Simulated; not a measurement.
Al₂O₃: a vibration from a frozen displacement

Computed with an electronic-structure code, DFT PBE, scalar-relativistic, plane waves, PAW. Cutoff 420 eV, Γ-centred 6×6×6 k-points, Gaussian smearing of 0.05 eV. No spin polarisation. Energies are free energies at this smearing, counted from the undisturbed cell; pressure is positive in compression.

The starting cell (relaxed at this level):

```
Al O
1.0
     2.40435    1.38815    4.37448
    -2.40435    1.38815    4.37448
     0.00000   -2.77631    4.37448
Al O
4 6
Cartesian
  0.0000 0.0000 11.1831
  0.0000 0.0000 8.5021
  0.0000 0.0000 1.9403
  0.0000 0.0000 4.6214
  -0.9320 -1.3882 5.4681
  1.6682 -0.1131 5.4681
  -0.7362 1.5012 5.4681
  0.9320 1.3882 7.6553
  -1.6682 0.1131 7.6553
  0.7362 -1.5012 7.6553
```

Atom 1 (Al) is moved by x along the Cartesian unit vector (0.497, -0.741, 0.452); the cell and all other atoms stay fixed. The cell's volume is 87.60 Å³; the moved atoms weigh 26.982 u together and the others 176.939 u.

| x (Å) | ΔE (meV/cell) | total force on the moved atoms along the move (eV/Å) | pressure (GPa) |
| --- | --- | --- | --- |
| -0.1000 | 85.38 | 1.6861 | 0.3729 |
| -0.0667 | 38.39 | 1.1365 | 0.1699 |
| -0.0333 | 9.71 | 0.5783 | 0.0508 |
| 0.0000 | 0.00 | 0.0000 | 0.0186 |
| 0.0167 | 2.52 | -0.3029 | 0.0363 |
| 0.0333 | 10.12 | -0.6153 | 0.0770 |
| 0.0500 | 23.11 | -0.9427 | 0.1420 |
| 0.0667 | 41.69 | -1.2856 | 0.2320 |
| 0.0833 | 65.98 | -1.6441 | 0.3471 |
| 0.1000 | 96.59 | -2.0247 | 0.4899 |

Question: What frequency belongs to this motion?

Answer: The force constant is k = −dF/dx = 17.882 eV/Å², from the parabola through x = -0.0333, 0 and 0.0167. In every cell the moved atoms swing against the rest, so the mass is μ = m₁m₂/(m₁ + m₂) = 23.411 u, and ν̃ = 521.5 cm⁻¹ × √(|k|/μ) = 456 cm⁻¹. The pattern needn't be a normal mode: ν̃² is then a weighted mean of the squared nonzero frequencies at the zone centre of this cell, taken without macroscopic field, so it lies between the lowest and the highest of them.

Question: How far does the harmonic law reach?

Answer: At x = -0.100 Å, kx²/2 = 89.41 meV against the computed 85.38 meV (-4.5 %): the well is still close to harmonic there.

Run times: 10 of the runs behind this (PBE single point; inputs of 10 atoms) took 2.5 to 8.7 s of wall time each (median 7.3 s), on 2 threads of Arm Neoverse V2 or Intel Xeon 6975P-C (Granite Rapids). Launch command: `dft run input.yaml --threads 2 --pin off --max-ram 5120MiB --backend cpu --events-out ev --progress --plain --runs-dir out`. The hosts were shared, so the times are rough. The program was a development build.
